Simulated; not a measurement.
**K2PtI6: the cell at several levels of theory**

Aim: relax K2PtI6 (database structure) with PBE and r2SCAN and see how far the functionals disagree on the cell.

Program: an electronic-structure code. PAW datasets, plane waves, zero pressure. Calculated at 0 K for a non-magnetic cell.

**1. The system as given**

It is tetragonal, P4/mnc (No. 128); a = 7.645 Å, c = 11.978 Å in the conventional setting, 38.89 Å³ an atom. Around K lie 8 I at 3.69–3.83 Å; around Pt lie 6 I at 2.69–2.70 Å; around I lie 1 Pt at 2.70 Å and 2 K at 3.69 Å; around I lie 1 Pt at 2.69 Å and 4 K at 3.83 Å.

The structure in full:

```cif
data_structure
_symmetry_space_group_name_H-M 'P 1'
_symmetry_Int_Tables_number 1
_cell_length_a 7.6445
_cell_length_b 7.6445
_cell_length_c 11.9776
_cell_angle_alpha 90.000
_cell_angle_beta 90.000
_cell_angle_gamma 90.000
_cell_volume 699.95
loop_
_atom_site_label
_atom_site_type_symbol
_atom_site_fract_x
_atom_site_fract_y
_atom_site_fract_z
_atom_site_occupancy
K1 K 0.50000 0.00000 0.75000 1
K2 K 0.00000 0.50000 0.75000 1
K3 K 0.50000 0.00000 0.25000 1
K4 K 0.00000 0.50000 0.25000 1
Pt1 Pt 0.50000 0.50000 0.50000 1
Pt2 Pt 0.00000 0.00000 0.00000 1
I1 I 0.70426 0.19394 0.00000 1
I2 I 0.69394 0.20426 0.50000 1
I3 I 0.30606 0.79574 0.50000 1
I4 I 0.29574 0.80606 0.00000 1
I5 I 0.79574 0.69394 0.50000 1
I6 I 0.20426 0.30606 0.50000 1
I7 I 0.00000 0.00000 0.22498 1
I8 I 0.50000 0.50000 0.27502 1
I9 I 0.00000 0.00000 0.77502 1
I10 I 0.50000 0.50000 0.72498 1
I11 I 0.80606 0.70426 0.00000 1
I12 I 0.19394 0.29574 0.00000 1
```

**2. PBE: cell and atoms**

Contents of input.yaml:

```yaml
crystal:
  lattice:
    - [7.64451697, 0.0, 0.0]
    - [0.0, 7.64451697, 0.0]
    - [0.0, 0.0, 11.97759515]
  atoms:
    - { symbol: K, position: [0.5, 0.0, 0.75] }
    - { symbol: K, position: [0.0, 0.5, 0.75] }
    - { symbol: K, position: [0.5, 0.0, 0.25] }
    - { symbol: K, position: [0.0, 0.5, 0.25] }
    - { symbol: Pt, position: [0.5, 0.5, 0.5] }
    - { symbol: Pt, position: [0.0, 0.0, 0.0] }
    - { symbol: I, position: [0.70426048, 0.1939435, 0.0] }
    - { symbol: I, position: [0.6939435, 0.20426048, 0.5] }
    - { symbol: I, position: [0.3060565, 0.79573952, 0.5] }
    - { symbol: I, position: [0.29573952, 0.8060565, 0.0] }
    - { symbol: I, position: [0.79573952, 0.6939435, 0.5] }
    - { symbol: I, position: [0.20426048, 0.3060565, 0.5] }
    - { symbol: I, position: [0.0, 0.0, 0.22497861] }
    - { symbol: I, position: [0.5, 0.5, 0.27502139] }
    - { symbol: I, position: [0.0, 0.0, 0.77502139] }
    - { symbol: I, position: [0.5, 0.5, 0.72497861] }
    - { symbol: I, position: [0.8060565, 0.70426048, 0.0] }
    - { symbol: I, position: [0.1939435, 0.29573952, 0.0] }
kpoints:
  mp_grid: { grid: [4, 4, 2] }
hamiltonian:
  xc: pbe
scf:
  occupations: { method: fermi_dirac, width: 0.02 }
relax:
  f_tol: 0.005
  cell: {}
output:
  write_density: true
  write_potential: true
  elf: true
  volumetric_format: npy
```

What it wrote (excerpt; [...] marks lines left out):

```text
[...]
Pseudopotentials: kind: paw
Pseudopotential: K, paw, valence charge 9, recommended cutoff 420 eV (normal), K.paw
Pseudopotential: Pt, paw, valence charge 18, recommended cutoff 420 eV (normal), Pt.paw
Pseudopotential: I, paw, valence charge 17, recommended cutoff 420 eV (normal), I.paw
Functional definition: PBE
[...]
Crystal: 18 atoms, lattice volume = 699.954 Å³
Basis set: ecut = 420 eV, 13661 PW (Γ), exchange–correlation on 108×108×162 points (8 copies of the dense FFT grid, shifted against one another)
Bands: 166, of which v1, the nominal top of the filled ones, is band 138 counted from 1 (137 counted from 0)
Symmetry: 16 space group operations
Space group: P4/mnc (ITA 128), of the structure as read, at distance tolerance 8.9e-5 Å
k-points: 12 of 32
[...]
SCF iter   1: F=—  HF=-121365.772718 eV  |F-HF|=—  |Δ(HF+E_count)|=         —  Δρ=1.02e-3  dr2=5.60e-3  ethr=1.77e-3  ⟨swp⟩=7.8  Hψ=8354  notcnv=0  defer=98
[...]
relax step   1: F+E_penalty+E_count = -121365.78033217 eV  Δ(F+E_penalty+E_count) = +0.000e0 eV  max|allowed force component| = 1.105e-1 eV/Å  Δτ_max = 0.0000 Å  P = +0.623 GPa  Ω = 699.954 Å³  (8 SCF iters, dr2 threshold 1.00e-7 eV, accepted)
[...]
    - [6.632754915372104e-34, 7.728223375949602, 0.0]
    - [0.0, 0.0, 12.12377204547254]
  atoms:
    - { symbol: K, position: [0.49999999999999994, -3.7820647199043097e-20, 0.7499999999999999] }
    - { symbol: K, position: [1.2606882399681009e-20, 0.49999999999999994, 0.7499999999999999] }
    - { symbol: K, position: [0.49999999999999994, -3.7820647199043085e-20, 0.25] }
    - { symbol: K, position: [1.2606882399681009e-20, 0.49999999999999994, 0.25] }
    - { symbol: Pt, position: [0.49999999999999994, 0.49999999999999994, 0.5] }
    - { symbol: Pt, position: [1.2606882399681052e-20, -3.782064719904296e-20, -1.609229987092291e-20] }
    - { symbol: I, position: [0.704766318502957, 0.19127590464917169, -1.609229987092291e-20] }
    - { symbol: I, position: [0.6912759046491718, 0.20476631850295696, 0.5] }
    - { symbol: I, position: [0.30872409535082823, 0.7952336814970429, 0.5] }
    - { symbol: I, position: [0.295233681497043, 0.8087240953508281, -1.609229987092291e-20] }
    - { symbol: I, position: [0.7952336814970429, 0.6912759046491718, 0.5] }
    - { symbol: I, position: [0.20476631850295696, 0.30872409535082823, 0.5] }
    - { symbol: I, position: [1.2606882399680977e-20, -3.7820647199043145e-20, 0.22342025364049814] }
    - { symbol: I, position: [0.49999999999999994, 0.49999999999999994, 0.2765797463595018] }
    - { symbol: I, position: [1.2606882399680971e-20, -3.782064719904314e-20, 0.7765797463595019] }
    - { symbol: I, position: [0.49999999999999994, 0.49999999999999994, 0.7234202536404982] }
    - { symbol: I, position: [0.8087240953508281, 0.704766318502957, -1.609229987092291e-20] }
    - { symbol: I, position: [0.19127590464917169, 0.295233681497043, -1.609229987092291e-20] }
```

Wall time 22 s (1 × NVIDIA H100 80GB HBM3 with 4 threads of AMD EPYC 7R13 (Zen 3), shared host); peak host memory 1.5 GiB.

The path of the relaxation:

```tsv
step	energy change (meV/atom)	largest force (eV/Å)	pressure (GPa)	volume (Å³/atom)
1	0.0	0.1105	0.62	38.886
2	-1.6	0.0348	0.09	39.666
3	-1.9	0.0049	0.02	40.228
4	-2.0	0.0048	0.01	40.228
```

Step 4 solves the same cell on a plane-wave basis chosen anew, so the energy can jump there without a move.

The table lists every geometry solved, with passes on a fresh basis, whose energies don't compare exactly with the rows above.

```
                       before   after   change
                a (Å)   7.645   7.728  +1.09 %
                c (Å)  11.978  12.124  +1.22 %
     volume (Å³/atom)  38.886  40.228  +3.45 %
shortest distance (Å)   2.695   2.709  +0.52 %
          space group  P4/mnc  P4/mnc     same
```

Density in a lattice plane of the grid's cell (edges 7.73 and 12.12 Å, at 0.500 of the third edge), which holds K and Pt and I.

Ten even steps from ' ' (0.00 e/Å³) to '@' (13.40 e/Å³):
```
                                
                                
                                
..                              
--::          --@@--          ::
..            --@@--            
                                
                                
              ..--..            
              ++%%++            
              ..--..            
                                
                                
..            --@@--            
--::          --@@--          ::
..                              
                                
                                
                                
                                
```
Columns run along the first of these edges and rows up along the second, over one cell in 16 and 20 even steps from the bottom left corner. Atoms in the plane (fractional): K at (0.00, 0.75), K at (0.00, 0.25), Pt at (0.50, 0.50), I at (0.50, 0.28), I at (0.50, 0.72).

ELF in the same plane.

Values, 12 rows by 8 columns:
```
0.03 0.25 0.13 0.01 0.01 0.01 0.13 0.25
0.71 0.10 0.02 0.48 0.60 0.48 0.02 0.10
0.57 0.76 0.23 0.73 0.23 0.73 0.23 0.76
0.69 0.09 0.08 0.64 0.47 0.64 0.08 0.09
0.02 0.32 0.15 0.22 0.25 0.22 0.15 0.32
0.05 0.55 0.35 0.36 0.67 0.36 0.35 0.55
0.02 0.32 0.15 0.22 0.25 0.22 0.15 0.32
0.69 0.09 0.08 0.64 0.47 0.64 0.08 0.09
0.57 0.76 0.23 0.73 0.23 0.73 0.23 0.76
0.71 0.10 0.02 0.48 0.60 0.48 0.02 0.10
0.03 0.25 0.13 0.01 0.01 0.01 0.13 0.25
0.05 0.43 0.23 0.03 0.01 0.03 0.23 0.43
```
Columns run along the first of these edges and rows up along the second, over one cell in 8 and 12 even steps from the bottom left corner. Atoms in the plane (fractional): K at (0.00, 0.75), K at (0.00, 0.25), Pt at (0.50, 0.50), I at (0.50, 0.28), I at (0.50, 0.72).

Both are smooth fields of the valence electrons: close to the nuclei they are not physical.

Outside the cores ELF peaks at 0.85 beside I, off the lines to its neighbours, 1.4 Å from I; 0.63 on the I–Pt line, 1.2 Å from I; 0.62 in the shell around I, 0.9 Å from I.

(Continued in part 2 of 2.)
